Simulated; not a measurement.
# Compressing SrC2: a fit and a missing row

SrC2, I4/mmm, a = 4.101 Å, c = 6.806 Å. The structure is a COD entry; whether it is the stable form wasn't checked. The program: r2SCAN, PAW, 500 eV, Γ-centred 10×10×10 mesh on 3 atoms, Gaussian smearing 0.02 eV; no spin polarisation. Shape and atoms are relaxed at each volume; pressure is positive in compression.

```tsv
V (Å³/atom)	P (GPa)
16.786	?
17.359	5.91
17.931	3.61
18.503	1.66
19.075	0.00
19.648	-1.41
20.220	-2.60
20.983	-3.91
```

Task: Take V0 = 19.075 Å³/atom, fit the third-order Birch–Murnaghan form to the other rows, and predict the missing pressure.

Result: With the Eulerian strain f = ½[(V0/V)^(2/3) − 1] and y = P/[3f(1 + 2f)^(5/2)], the form is the line y = B0 + 1.5 B0 (B0′ − 4) f. Rows (f, y): 0.03243, 51.9; 0.02105, 51.6; 0.01025, 51.3; -0.00977, 50.5; -0.01906, 50.1; -0.03079, 49.6. Means f = 0.0006850, y = 50.833; Σ(Δf)² = 0.003004, ΣΔfΔy = 0.1107; the slope is their ratio. y = 50.81 + 36.86 f GPa, so B0 = 50.8 GPa and B0′ = 4 + 2 × (36.86)/(3 × 50.81) = 4.48. At V = 16.786, f = 0.04448, y = 52.45 and P = 8.66 GPa. The run gave 8.62 GPa, so the fit is 0.04 GPa too high, a small miss on the scale of the series.

Wall times with 3 atoms in the input, where recorded: r2SCAN cell relaxation, 42 s; r2SCAN fixed-volume relaxation (7 runs), 38 to 61 s each. They ran on one thread of Intel Xeon Platinum 8488C (Sapphire Rapids). Each time covers all that its run computed. The hosts were shared, and the program was a development build.
